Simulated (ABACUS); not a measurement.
## Nb2N under changes of volume

One of the cells (13.977 Å³/atom); the others are scaled copies at fixed shape and fractional positions:

```
Nb N
1.0
     3.15742    0.00000    0.00000
    -1.57871    2.73441    0.00000
     0.00000    0.00000    4.85669
Nb N
2 1
Cartesian
  0.0000 1.8229 3.6308
  1.5787 0.9115 1.2259
  0.0000 0.0000 2.4283
```

The cell comes from a database or a generator and needn't be the stable form of this composition.

```yaml
Program: ABACUS 3.10.1
Functional: PBE
Potentials_or_basis: PseudoDojo NC SR 0.4.1 PBE standard
Cutoff: 1143 eV
Density_cutoff: 4572 eV
Basis: plane waves
k_mesh: 10 × 10 × 6
Occupations: fermi-dirac, width 0.05 eV
Spin: no spin polarisation
```

```tsv
volume (Å³/atom)	energy over the lowest point (meV/atom)	pressure (GPa)	largest force (eV/Å)
13.138	26.96	13.9	0.283
13.418	8.27	7.6	0.105
13.697	0.00	2.0	0.058
13.977	1.07	-3.1	0.207
14.257	10.52	-7.6	0.343
14.536	27.50	-11.7	0.469
14.816	?	?	?
```

Question: What does the run at 14.816 Å³/atom give?

Answer: Energy over the lowest point 51.22 meV/atom; pressure -15.4 GPa; largest force 0.584 eV/Å.

Worked out: A Birch-Murnaghan fit of order 3 (a polynomial in V^(-2/3)) to the other rows has its minimum at 13.80 Å³/atom with B0 = V·E''(V) = 253 GPa and B' = 4.2 at fixed shape and positions, which overstates the stiffness. It gives 51.33 meV/atom at 14.816 Å³/atom, against the run's 51.22, and -dE/dV = -15.5 GPa, against -15.4.

Energies are extrapolated to zero smearing.

Caveats: there are fewer bands than atomic start orbitals, so a level may be missed at k points of high symmetry.

Timing: 7 timed runs behind this (PBE equation of state; inputs of 3 atoms) needed 18 to 20 s of wall time each (median 18 s), on 4 MPI ranks of AMD EPYC 7B13 (Zen 3). Launch command: `OMP_NUM_THREADS=1 mpirun -np 4 abacus > log`. The hosts were shared with other jobs, which can slow a run.
